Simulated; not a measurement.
Theory: DFT PBE+D3(BJ), scalar-relativistic, plane waves, PAW. Settings: cutoff 420 eV, Γ-centred meshes spaced at most about 0.3 Å⁻¹ (2π included), Gaussian smearing. No spin polarisation.

All energies are static (0 K, no zero-point motion).

Compare these two cells of WS2, each relaxed at this level.

A.

Space group P-6m2 (No. 187). a = 3.154 Å, b = 3.154 Å, c = 18.811 Å, α = 90.00°, β = 90.00°, γ = 120.00°
| atom | site | symmetry | x | y | z |
| --- | --- | --- | --- | --- | --- |
| W | 1f | -6m2 | 0.6667 | 0.3333 | 0.5000 |
| W | 2h | 3m. | 0.3333 | 0.6667 | 0.8230 |
| S | 2i | 3m. | 0.6667 | 0.3333 | 0.9067 |
| S | 2i | 3m. | 0.6667 | 0.3333 | 0.2608 |
| S | 2h | 3m. | 0.3333 | 0.6667 | 0.5837 |

B.

Space group P6_3/mmc (No. 194). a = 3.154 Å, b = 3.154 Å, c = 12.145 Å, α = 90.00°, β = 90.00°, γ = 120.00°
```tsv
atom	site	symmetry	x	y	z
W	2c	-6m2	0.6667	0.3333	0.7500
S	4f	3m.	0.6667	0.3333	0.1203
```

**Question.** Which would you expect to be lower, and how large is the difference?

**Answer.** B is lower, by 11 meV/atom. A has space group P-6m2 (No. 187), 18.0 Å³/atom and a gap of 0.99 eV on its mesh; B has the 2H molybdenite type, space group P6_3/mmc (No. 194), 17.4 Å³/atom and a gap of 0.89 eV. In A, W on a site of symmetry -6m2 is surrounded by 6 S at 2.41 Å; W on a site of symmetry 3m has 6 S at 2.41 Å; S on its first site has 3 W at 2.41 Å; 2 more sites not described. In B, W has 6 S at 2.41 Å; S is surrounded by 3 W at 2.41 Å. Origin: A, reached from a Materials Project cell; B, reached from a Materials Project cell, among other starts.

Spin–orbit coupling, which can matter for W, is left out. Kohn–Sham gaps at this level usually fall short of measured ones.
